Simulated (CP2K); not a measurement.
The system is NbB2.

```
Nb B
1.0
     3.08600    0.00000    0.00000
    -1.54300    2.67255    0.00000
     0.00000    0.00000    3.30600
Nb B
1 2
Direct
  0.00000 0.00000 0.00000
  0.66667 0.33333 0.50000
  0.33333 0.66667 0.50000
```

Base run:

| Property | Result |
| --- | --- |
| Program | CP2K 2026.2 |
| Functional | TASK |
| Potentials or basis | POTENTIAL_UZH Nb GTH-SCAN-q13, B GTH-SCAN-q3; TZVP-MOLOPT-SCAN-GTH basis |
| Density cutoff | 9184 eV |
| k mesh | 10 × 10 × 8 |
| Occupations | fermi-dirac, width 0.1 eV |
| Spin | no spin polarisation |

Its results: band gap on the k mesh none (metal or under the smearing width); pressure 10.0 GPa.

**Question.** The run is repeated on the same cell with these changes: functional from TASK to SCAN; occupations from fermi-dirac, width 0.1 eV to fermi-dirac, width 0.0259 eV. What comes out?

**Answer.** Band gap on the k mesh none (metal or under the smearing width); pressure 4.9 GPa.

Caveats: the basis of atomic orbitals isn't converged, which shifts pressures, moduli and gaps; the potentials were made for another functional, which shifts forces and pressure (some runs).

Wall times with 3 atoms in the input: SCAN band structure, 3.9 min; TASK band structure, 4.5 min. They ran on one thread of Arm Neoverse V2. Launch command: `OMP_NUM_THREADS=1 cp2k.psmp -i nbb2_bands.inp -o nbb2_bands.out`. The times give a sense of scale, and aren't a controlled comparison. The hosts were shared with other jobs, which can slow a run.
